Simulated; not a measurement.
**Ga: the effect of functional**

The system is Ga.

```
Ga
1.0
     1.36431   -3.97208    0.00000
     1.36431    3.97208    0.00000
    -0.11586    0.00000    3.28492
Ga
2
Cartesian
  1.2774 2.9314 2.4637
  1.3353 -2.9314 0.8212
```

This isn't the form of Ga at room conditions, which is orthorhombic.

The cell isn't the ideal one: volume scaled by 0.96.

Alike in all runs:

```yaml
Program: an electronic-structure code
Task: single point
Potentials_or_basis: all-electron LAPW, scalar-relativistic
Cutoff: 265 eV (chosen from the basis error)
Basis_error_allowed: 0.001 eV/atom
k_mesh: 10 × 10 × 8
Occupations: fermi-dirac, width 0.05 eV
Spin: no spin polarisation
```

| functional | pressure (GPa) | largest force (eV/Å) |
| --- | --- | --- |
| LDA | -1.8 | 0.20 |
| PBEsol | 0.5 | 0.21 |
| r2SCAN | ? | ? |

Question: What does the run with functional r2SCAN give?

Answer: Pressure 1.1 GPa; largest force 0.23 eV/Å.

Wall times with 2 atoms in the input: PBEsol single point, 37 s; LDA single point, 54 s; r2SCAN single point, 64 s. They ran on one thread of Intel Xeon at 2.7 GHz. Each time covers all that its run computed. The hosts were shared, and the program was a development build.
